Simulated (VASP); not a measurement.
# LuH2 (Fm-3m) in VASP: notebook, part 2 of 2

VASP 6.6.1.

### 3 Single point, PBEsol

run.py

```python
from ase.calculators.vasp import Vasp
from ase.dft.bandgap import bandgap
from ase.io import read

atoms = read('POSCAR')
calc = Vasp(
    directory='calc',
    xc='pbesol',
    pp='PBE',
    setups={'base': 'minimal'},
    prec='Accurate',
    encut=520,
    ediff=1e-07,
    ismear=0,
    sigma=0.05,
    lreal=False,
    lasph=True,
    nelm=80,
    algo='Fast',
    isif=2,
    lwave=False,
    lcharg=False,
    kpts=[9, 9, 9],
    gamma=True,
    nbands=20,
)
atoms.calc = calc

print('energy (eV):', atoms.get_potential_energy())
print('free energy (eV):', atoms.get_potential_energy(force_consistent=True))
print('forces (eV/A):')
print(atoms.get_forces())
print('stress (eV/A^3, Voigt):', atoms.get_stress())
print('Fermi level (eV):', calc.get_fermi_level())
gap, top, bottom = bandgap(calc)
print('band gap (eV):', gap, 'from (spin, k, band)', top, 'to', bottom)
```

POSCAR

```
LuH2
1.0
    0.0000000000      2.5165000000      2.5165000000
    2.5165000000      0.0000000000      2.5165000000
    2.5165000000      2.5165000000      0.0000000000
Lu H
1 2
Direct
    0.0000000000      0.0000000000      0.0000000000
    0.7500000000      0.7500000000      0.7500000000
    0.2500000000      0.2500000000      0.2500000000
```

Potentials or basis: VASP PAW PBE potentials, release 64 (Lu, H).

Run with:

```console
python run.py
```

What it wrote:

```text
energy (eV): -13.68110918
free energy (eV): -13.68163798
forces (eV/A):
[[-0. -0.  0.]
 [-0. -0. -0.]
 [ 0.  0.  0.]]
stress (eV/A^3, Voigt): [ 0.02351132  0.02351132  0.02351132 -0.          0.          0.        ]
Fermi level (eV): 2.50667779
band gap (eV): 0.0 from (spin, k, band) (None, None, None) to (None, None, None)
```

OUTCAR:

```text
ENCUT = 520.000000
   EDIFF = 1.00e-07
   GGA = PS
   PREC = Accurate
   ISIF = 2
   ISMEAR = 0
   NELM = 80
   LASPH = .TRUE.
   LREAL = .FALSE.

 ion  position               nearest neighbor table
   1  0.000  0.000  0.000-   2 2.18   2 2.18   2 2.18   3 2.18   3 2.18   3 2.18   3 2.18   2 2.18

   2  0.750  0.750  0.750-   1 2.18   1 2.18   1 2.18   1 2.18
   3  0.250  0.250  0.250-   1 2.18   1 2.18   1 2.18   1 2.18

  LATTYP: Found a face centered cubic cell.
 ALAT       =     5.0330000000

  Lattice vectors:

 A1 = (   0.0000000000,   2.5165000000,   2.5165000000)
 A2 = (   2.5165000000,   0.0000000000,   2.5165000000)
 A3 = (   2.5165000000,   2.5165000000,   0.0000000000)

Analysis of symmetry for initial positions (statically):
=====================================================================
 Subroutine PRICEL returns:
 Original cell was already a primitive cell.

 Routine SETGRP: Setting up the symmetry group for a
 face centered cubic supercell.

 Subroutine GETGRP returns: Found 48 space group operations
 (whereof 48 operations were pure point group operations)
 out of a pool of 48 trial point group operations.

The static configuration has the point symmetry O_h .

Analysis of symmetry for dynamics (positions and initial velocities):
=====================================================================
 Subroutine PRICEL returns:
 Original cell was already a primitive cell.

 Routine SETGRP: Setting up the symmetry group for a
 face centered cubic supercell.

 Subroutine GETGRP returns: Found 48 space group operations
 (whereof 48 operations were pure point group operations)
 out of a pool of 48 trial point group operations.

The dynamic configuration has the point symmetry O_h .

 Subroutine INISYM returns: Found 48 space group operations
 (whereof 48 operations are pure point group operations),
 and found     1 'primitive' translations

----------------------------------------------------------------------------------------

                                     Primitive cell

  volume of cell :      31.8728

  direct lattice vectors                    reciprocal lattice vectors
     0.000000000  2.516500000  2.516500000    -0.198688655  0.198688655  0.198688655
     2.516500000  0.000000000  2.516500000     0.198688655 -0.198688655  0.198688655
     2.516500000  2.516500000  0.000000000     0.198688655  0.198688655 -0.198688655

  length of vectors
     3.558868430  3.558868430  3.558868430     0.344138845  0.344138845  0.344138845

  position of ions in fractional coordinates (direct lattice)
     0.000000000  0.000000000  0.000000000
[... 83 lines left out ...]
   NSW    =      0    number of steps for IOM
   IBRION =     -1    ionic relax: 0-MD 1-quasi-New 2-CG
   NFREE  =      0    steps in history (QN), initial steepest desc. (CG)
   ISIF   =      2    stress and relaxation
   ISYM   =      2    0-nonsym 1-usesym 2-fastsym
   POTIM  = 0.5000    time-step for ionic-motion
   TEBEG  =    0.0;   TEEND  =   0.0 temperature during run
   PSTRESS=    0.0 pullay stress
   NELECT =      27.0000    total number of electrons
   NUPDOWN=      -1.0000    fix difference up-down
   EMIN   =  10.00;   EMAX   =-10.00  energy-range for DOS
   EFERMI =   0.00;   METHOD = LEGACY
   ISMEAR =     0;   SIGMA  =   0.05  broadening in eV -4-tet -1-fermi 0-gaus
   EFERMI_NEDOS =   21; number of points for ismear=-14 and -15
   IALGO  =     68    algorithm
   IMIX   =      4    mixing-type and parameters
     AMIX     =   0.40;   BMIX     =  1.00
     AMIX_MAG =   1.60;   BMIX_MAG =  1.00
  volume/ion in A,a.u.               =      10.62        71.70
  Fermi-wavevector in a.u.,A,eV,Ry     =   1.549016  2.927215 32.646494  2.399450
  Thomas-Fermi vector in A             =   2.653883
   LORBIT       =      0    0 simple, 1 ext, 2 COOP (PROOUT), +10 PAW based schemes
   GGA     = PS    functional components
   LHFCALC =     F    Hartree Fock is set to
   AEXX    =    0.0000 exact exchange contribution
   IVDW    =     0    specifies the selected vdW correction
   LEPSILON=     F    determine dielectric tensor
   LRPA    =     F    only Hartree local field effects (RPA)
 non-spin polarized calculation
 RMM-DIIS sequential band-by-band and
 Gauss-broadening in eV      SIGMA  =   0.05
  energy-cutoff  :      520.00
  volume of cell :       31.87
 maximum number of plane-waves:       881
   NGX = 13   NGY = 13   NGZ = 13

 number of electron      27.0000002 magnetization

 Free energy of the ion-electron system (eV)
  ---------------------------------------------------
  ext. energy  EPLUGINS =         0.00000000
  ---------------------------------------------------
  free energy    TOTEN  =       -13.68163798 eV

  energy without entropy =      -13.68058038  energy(sigma->0) =      -13.68110918

 E-fermi :   2.5067     XC(G=0): -11.1898

 val. band max:        2.4923384161   @ k =  -0.3333   0.2222   0.0000
 cond. band min:       2.5824462206   @ k =  -0.4444   0.2222   0.1111
 fundamental gap:      0.0901078045
 Fermi energy:         2.5066777880

 k-point     1 :       0.0000    0.0000    0.0000
  band No.  band energies     occupation
      1     -53.6159      2.00000
      2     -24.1288      2.00000
      3     -24.1288      2.00000
      4     -24.1288      2.00000
      5      -6.7533      2.00000
      6      -2.6806      2.00000
[... 541 lines left out ...]
     19       9.9480      0.00000
     20       9.9480      0.00000

 [... further k-points ...]

------------------------ aborting loop because EDIFF is reached ----------------------------------------

  FORCE on cell =-STRESS in cart. coord.  units (eV):
  Direction    XX          YY          ZZ          XY          YZ          ZX
  --------------------------------------------------------------------------------------
  -------------------------------------------------------------------------------------
  Total       -0.7493723     -0.7493723     -0.7493723     -0.0000000     -0.0000000     -0.0000000
  in kB      -37.6692896    -37.6692896    -37.6692896     -0.0000000     -0.0000000     -0.0000000
  external PRESSURE =     -37.6692896 kB  Pullay stress =       0.0000000 kB

 VOLUME and BASIS-vectors are now :
 -----------------------------------------------------------------------------
  energy-cutoff  :      520.00
  volume of cell :       31.87
      direct lattice vectors                 reciprocal lattice vectors
     0.000000000  2.516500000  2.516500000    -0.198688655  0.198688655  0.198688655
     2.516500000  0.000000000  2.516500000     0.198688655 -0.198688655  0.198688655
     2.516500000  2.516500000  0.000000000     0.198688655  0.198688655 -0.198688655

 POSITION                                       TOTAL-FORCE (eV/Angst)
 -----------------------------------------------------------------------------------
      0.00000      0.00000      0.00000        -0.000000     -0.000000      0.000000
      3.77475      3.77475      3.77475        -0.000000     -0.000000     -0.000000
      1.25825      1.25825      1.25825         0.000000      0.000000      0.000000
 -----------------------------------------------------------------------------------
    total drift:                               -0.000000     -0.000000     -0.000000

  FREE ENERGIE OF THE ION-ELECTRON SYSTEM (eV)
  ---------------------------------------------------
  free  energy   TOTEN  =       -13.6816379762 eV

  energy  without entropy=      -13.6805803795  energy(sigma->0) =      -13.68110918
```

INCAR:

```text
ENCUT = 520.000000
SIGMA = 0.050000
EDIFF = 1.00e-07
ALGO = Fast
GGA = PS
PREC = Accurate
ISIF = 2
ISMEAR = 0
NBANDS = 20
NELM = 80
LASPH = .TRUE.
LCHARG = .FALSE.
LWAVE = .FALSE.
LREAL = .FALSE.
```

It took 32 s on 1 thread of Intel Xeon 6975P-C (Granite Rapids), shared host; peak memory 0.17 GiB.

What came out:

```
Free energy            : -13.6816 eV
Pressure               : -3.8 GPa
Band gap on the k mesh : none (metal or under the smearing width)
```

Levels at points of the mesh, in eV from the Fermi level:
| k point | band 11 | band 12 | band 13 | band 14 | band 15 | band 16 |
| --- | --- | --- | --- | --- | --- | --- |
| (0.00, 0.00, 0.00) | -4.81 | -4.81 | -0.41 | 1.39 | 1.39 | 1.39 |

Caveat: the PAW data sets were made with another functional, which shifts forces and pressure a little. The run has no spin-orbit coupling, so splittings on Lu are missing.

### 4 Single point, r2SCAN (atoms moved at random, drawn with an rms of 0.15 Å)

INCAR

```
ALGO     = Normal         # electronic algorithm
EDIFF    = 1E-7           # SCF threshold, eV
ENCUT    = 520            # plane-wave cutoff, eV
ISIF     = 2              # what is computed and relaxed
ISMEAR   = 0              # smearing method
LASPH    = True           # aspherical terms in the spheres
LCHARG   = True           # write CHGCAR
LELF     = True           # ELF
LMIXTAU  = True         
LREAL    = False          # projectors in reciprocal space
LVHAR    = True         
LWAVE    = False          # write WAVECAR
METAGGA  = R2SCAN         # meta-GGA
NELM     = 80             # most SCF steps
PREC     = Accurate       # precision mode
SIGMA    = 0.05           # smearing width, eV
```

KPOINTS

```
k-points
0
Gamma
  9 9 9
```

POSCAR

```
LuH2
1.0
    0.0000000000      2.5165000000      2.5165000000
    2.5165000000      0.0000000000      2.5165000000
    2.5165000000      2.5165000000      0.0000000000
Lu H
1 2
Direct
   -0.0605500000      0.0474970000      0.0081890000
    0.7241480000      0.8006870000      0.7220520000
    0.2362740000      0.2443740000      0.2522870000
```

Potentials or basis: VASP PAW PBE potentials, release 64 (Lu_3, H), 4f in core.

Run with:

```console
cat potpaw_PBE.64/Lu_3/POTCAR potpaw_PBE.64/H/POTCAR > POTCAR
mpirun -np 1 vasp_std > vasp.out
```

Run time: 5.6 min. Hardware: 1 thread of Intel Xeon 6975P-C (Granite Rapids), shared host; peak memory 0.27 GiB.

Results (log left out):

- Free energy: -47.2437 eV
- Pressure: -1.7 GPa
- Largest force: 0.900 eV/Å
- Band gap on the k mesh: none (metal or under the smearing width)

Forces in eV/Å, atoms in the order of the input:
```
Lu  -0.757  0.234  0.428
H    0.231  0.188 -0.417
H    0.526 -0.423 -0.011
```

Stress tensor (GPa, compression positive):
```
-1.90  0.92 -1.96
 0.92 -1.64  0.99
-1.96  0.99 -1.55
```

Levels at points of the mesh, in eV from the Fermi level:
```csv
k point,band 2,band 3,band 4,band 5,band 6,band 7,band 8,band 9
"(0.00, 0.00, 0.00)",-27.77,-27.77,-9.82,-1.57,1.60,1.62,1.93,4.56
```

Caveat: the PAW data sets were made with another functional, which shifts forces and pressure a little. The run has no spin-orbit coupling, so splittings on Lu are missing.

### 5 For comparison

An earlier run on the cell as given: functional PBE; potentials or basis VASP PAW PBE potentials, release 64 (Lu, H); cutoff 520 eV; k mesh 9 × 9 × 9; occupations fermi-dirac, width 0.05 eV; no spin polarisation.

- Pressure: -0.4 GPa
- Band gap on the k mesh: none (metal or under the smearing width)

### 6 Overview

```tsv
level	potentials or basis	cell	smearing	gap on the mesh (eV)	pressure (GPa)
PBEsol	VASP PAW PBE potentials, release 64 (Lu, H)	as given	gaussian 0.05 eV	none	-3.8
r2SCAN	VASP PAW PBE potentials, release 64 (Lu_3, H), 4f in core	atoms moved at random, drawn with an rms of 0.15 Å	gaussian 0.05 eV	none	-1.7
PBE	VASP PAW PBE potentials, release 64 (Lu, H)	as given	fermi-dirac 0.05 eV	none	-0.4
```

Alike in all rows: task single point; no spin polarisation; k mesh 9 × 9 × 9; cutoff (eV) 520.

Caveats: the PAW data sets were made with another functional, which shifts forces and pressure a little (some runs).

Absolute energies hang on the potentials; compare differences alone.
